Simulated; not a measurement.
This script for cell relaxations under several functionals of CdSe, space group F-43m with the program through its Python package holds a mistake.

Input file `cdse.cif`:
```cif
data_CdSe
_cell_length_a 4.342019
_cell_length_b 4.342019
_cell_length_c 4.342019
_cell_angle_alpha 60.00000
_cell_angle_beta 60.00000
_cell_angle_gamma 60.00000
_symmetry_space_group_name_H-M 'P 1'
_symmetry_Int_Tables_number 1
loop_
_symmetry_equiv_pos_as_xyz
'x, y, z'
loop_
_atom_site_label
_atom_site_type_symbol
_atom_site_fract_x
_atom_site_fract_y
_atom_site_fract_z
Cd1 Cd    0.000000    0.000000    0.000000
Se2 Se    0.750000    0.750000    0.750000
```

The script, `cdse_lattice.py`:
```python
"""Relaxed cell of CdSe under several functionals."""

import dft
from ase.io import read
import numpy as np

def edges_and_angles(cell):
    cell = np.asarray(cell)
    a, b, c = np.linalg.norm(cell, axis=1)
    cosines = cell[1] @ cell[2] / (b * c), cell[0] @ cell[2] / (a * c), cell[0] @ cell[1] / (a * b)
    return (a, b, c, *np.degrees(np.arccos(cosines)))

atoms = read("cdse.cif")
structure = dft.Crystal.from_ase(atoms)

base = structure.calculation()
base = base.kpoints(6, center="gamma")
base = base.basis(550)
base = base.smearing(dft.OccupationsMethod.FIXED)
base = base.relax(cell=True, max_steps=30)

levels = [("r2scan", "none"), ("pbe", "none"), ("pbe", "d4"), ("pbesol", "none")]
print("level            a       b       c    alpha   beta  gamma  V/atom  steps")
for name, dispersion in levels:
    seen = []
    run = base.functional(name, dispersion=dispersion).session().plan()
    res = run.execute(on_event=lambda e: seen.append(e) if e["event"] == "relax_step" else None)
    cell = res.lattice.cell_ang
    label = name if dispersion == "none" else f"{name}+{dispersion}"
    print("{:13s} {:7.4f} {:7.4f} {:7.4f} {:6.2f} {:6.2f} {:6.2f}".format(label, *edges_and_angles(cell)), f"{abs(np.linalg.det(cell)) / len(res.lattice.sites):7.3f} {len(seen):5d}")
```

```console
$ python cdse_lattice.py
Traceback (most recent call last):
  File "cdse_lattice.py", line 19, in <module>
    base = base.smearing(dft.OccupationsMethod.FIXED)
           ^^^^^^^^^^^^^
AttributeError: 'Calculation' object has no attribute 'smearing'
$ echo $?
1
```

Find the fault and give the corrected script.

The fault: the chain has no step of that name. Mended:

```diff
--- before
+++ after
@@ -18,3 +18,3 @@
 base = base.basis(550)
-base = base.smearing(dft.OccupationsMethod.FIXED)
+base = base.occupations(dft.OccupationsMethod.FIXED)
 base = base.relax(cell=True, max_steps=30)
```

The mended script runs so:

```console
$ python cdse_lattice.py
level            a       b       c    alpha   beta  gamma  V/atom  steps
r2scan         4.3373  4.3373  4.3373  60.00  60.00  60.00  28.849     4
pbe            4.3819  4.3819  4.3819  60.00  60.00  60.00  29.747     4
pbe+d4         4.3228  4.3228  4.3228  60.00  60.00  60.00  28.560     4
pbesol         4.3014  4.3014  4.3014  60.00  60.00  60.00  28.138     4
```

Notes:
- Forces vanish by symmetry, so the ions can't move, and the end may be a saddle.
- Edges and angles are those of the cell as typed, here a primitive one, not of the conventional cell.
- This cell is a computed structure, which may not be the phase found in nature.
- The whole script took 42 s on 1 thread of Arm Neoverse V2 (shared host), peak memory 0.65 GiB.
